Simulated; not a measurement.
A plane-wave DFT run (scalar-relativistic PAW potentials unless the input names others): input and command.

```yaml
crystal:
  lattice:
    - [0.0, 2.244256, 2.244256]
    - [2.244256, 0.0, 2.244256]
    - [2.244256, 2.244256, 0.0]
  atoms:
    - { symbol: Mg, position: [0.0, 0.0, 0.0] }
basis:
  ecutwfc: 500
kpoints:
  mp_grid: { grid: [20, 20, 20] }
hamiltonian:
  xc: r2scan
  hubbard: { sites: [{ species: Mg, l: p, u_eff: 20.0 }] }
scf:
  occupations: { method: gaussian, width: 0.15 }
  max_iter: 50
output:
  forces: true
  eigenvalues: true
  stress: true
```

```bash
dft run input.yaml --threads 1 --pin off --max-ram 1228MiB --backend cpu --events-out ev --progress --plain --runs-dir out
```

Abridged log:
```
Basis set: ecut = 500 eV, 537 PW (Γ), exchange–correlation on 96×96×96 points (64 copies of the dense FFT grid, shifted against one another)
Bands: 9, of which v1, the nominal top of the filled ones, is band 5 counted from 1 (4 counted from 0)
Symmetry: 48 space group operations
k-points: 256 of 8000
SCF iter   1: F=—  HF=-1917.990789 eV  |F-HF|=—  |Δ(HF+E_count)|=         —  Δρ=1.06e-2  dr2=2.65e-2  dr2_τ=1.74e-3  ethr=2.67e-4  ⟨swp⟩=1.0  Hψ=20910  notcnv=0
SCF iter   2: F=—  HF=-1918.322027 eV  |F-HF|=—  |Δ(HF+E_count)|=   3.31e-1  Δρ=6.39e-3  dr2=9.54e-3  dr2_τ=9.75e-5  ethr=2.65e-4  ⟨swp⟩=3.2  Hψ=4393  notcnv=0
SCF iter   3: F=—  HF=-1918.419898 eV  |F-HF|=—  |Δ(HF+E_count)|=   9.79e-2  Δρ=5.18e-4  dr2=5.94e-5  dr2_τ=9.43e-6  ethr=9.54e-5  ⟨swp⟩=3.1  Hψ=4436  notcnv=0
SCF iter   4: F=—  HF=-1918.420551 eV  |F-HF|=—  |Δ(HF+E_count)|=   6.53e-4  Δρ=3.55e-4  dr2=3.22e-5  dr2_τ=3.17e-7  ethr=5.94e-7  ⟨swp⟩=2.3  Hψ=2922  notcnv=0
SCF iter   5: F=—  HF=-1918.420629 eV  |F-HF|=—  |Δ(HF+E_count)|=   7.76e-5  Δρ=6.34e-5  dr2=8.93e-7  dr2_τ=1.88e-8  ethr=3.22e-7  ⟨swp⟩=2.4  Hψ=3198  notcnv=0
SCF iter   6: F=-1918.420630 eV  HF=-1918.420630 eV  |F-HF|=1.41e-7  |Δ(HF+E_count)|=   5.56e-7  Δρ=1.51e-5  dr2=5.93e-8  dr2_τ=6.95e-10  ethr=1.00e-9  ⟨swp⟩=7.2  Hψ=12676  notcnv=0
SCF 1 converged in 6 iterations: F = -1918.420630 eV  dr2 = 5.93e-8
SCF converged after 6 iterations
Free energy (F): -1918.420630 eV
Harris-Foulkes:  -1918.420630 eV  (|F-HF|=1.41e-7)
Internal energy: -1918.420630 eV  (E = F + TS)
E sigma→0 (E₀):  -1918.420630 eV
Fermi energy:    11.108852 eV
--- Forces (eV/Å), atoms counted from 1 ---
  atom   1  Mg     0.00000000     0.00000000     0.00000000
--- Stress (GPa, compression-positive) ---
       43.144160       0.000000       0.000000
        0.000000      43.144160       0.000000
        0.000000       0.000000      43.144160
  P = ⅓ Tr σ = 43.1442 GPa (431.442 kbar)
Occupation matrices written to <dir>
```

Question: What is wrong with this input?

Answer: The fault is an enormous or negative U (hamiltonian.hubbard: not typed → {"sites": [{"species": "Mg", "l": "p", "u_eff": 20.0}]}, the first being the value of the sound run). Setting it back cures it. The run converged all the same, with an energy at zero smearing 8.0 eV/atom above the reference's (the Hamiltonian itself differs), pressure 43.14 GPa, largest force 0.000 eV/Å, gap on the mesh 2.97 eV, so convergence alone doesn't show that an input is right. A reference run from the same start on usual settings converged with pressure 0.24 GPa, largest force 0.000 eV/Å, no gap on the mesh.

Run times: of two timed runs behind this, the shorter took 4.2 s of wall time and the longer 4.7 s, on one thread (processor not recorded). For example: r2SCAN single point, 4.7 s. The program was a development build.
